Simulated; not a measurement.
How much do the gradients of H₂SO₄ depend on the method?

Cell: a structure deposited in the COD whose atoms were relaxed with PBE, the cell held.

Space group C2/c (No. 15); a = 8.1310, b = 4.7673, c = 8.6335 Å, β = 111.08°.

| site | Wyckoff | site symmetry | x | y | z |
| --- | --- | --- | --- | --- | --- |
| H | 8f | 1 | 0.3654 | 0.8483 | 0.8614 |
| S | 4e | 2 | 0.5000 | 0.5742 | 0.7500 |
| O7 | 8f | 1 | 0.1610 | 0.9171 | 0.8244 |
| O11 | 8f | 1 | 0.4884 | 0.7721 | 0.8896 |

One atom of each set is listed; the run and its k-mesh use a cell of 14 atoms with edges of 4.71, 4.71, 8.63 Å.

First run. Level of theory: DFT, PBE, plane waves and PAW, scalar-relativistic, 420 eV cutoff, Γ-centred 6×6×3 k-points, Fermi–Dirac smearing 0.02 eV.

```json
{"site": "H", "V_zz (10²¹ V/m²)": "2.74", "η": "0.15"}
{"site": "S", "V_zz (10²¹ V/m²)": "-4.67", "η": "0.67"}
{"site": "O7", "V_zz (10²¹ V/m²)": "13.46", "η": "0.06"}
{"site": "O11", "V_zz (10²¹ V/m²)": "14.93", "η": "0.84"}
```

Second run. The same atoms and settings, except that the functional is r2SCAN and the cutoff is 500 eV.

Task: Given the first result, estimate the second.

Result: 

```csv
site,V_zz,η,change of V_zz
H,2.64,0.16,-0.10
S,-5.01,0.66,-0.34
O7,13.85,0.06,+0.39
O11,15.37,0.84,+0.44
```

The largest change of V_zz is on O11, from 14.93 to 15.37. In per cent, |V_zz| changes by -4 on H, +7 on S, +3 on O (all sites that start above 0.5).

The database positions were far from equilibrium, so the relaxed structure may not be the compound's real one.
For the second run: The largest force is 0.8 eV/Å, so the atoms aren't at the calculated equilibrium and relaxing them would move these values.

Run times: of two timed runs behind this (inputs of 14 atoms), the shorter took 21 s of wall time and the longer 72 s, on one thread of Intel Xeon 6975P-C (Granite Rapids). Launch command: `dft run input.yaml --threads 1 --pin off --max-ram 2560MiB --backend cpu --events-out ev --progress --plain --runs-dir out`. The hosts were shared with other jobs. The program was a development build.
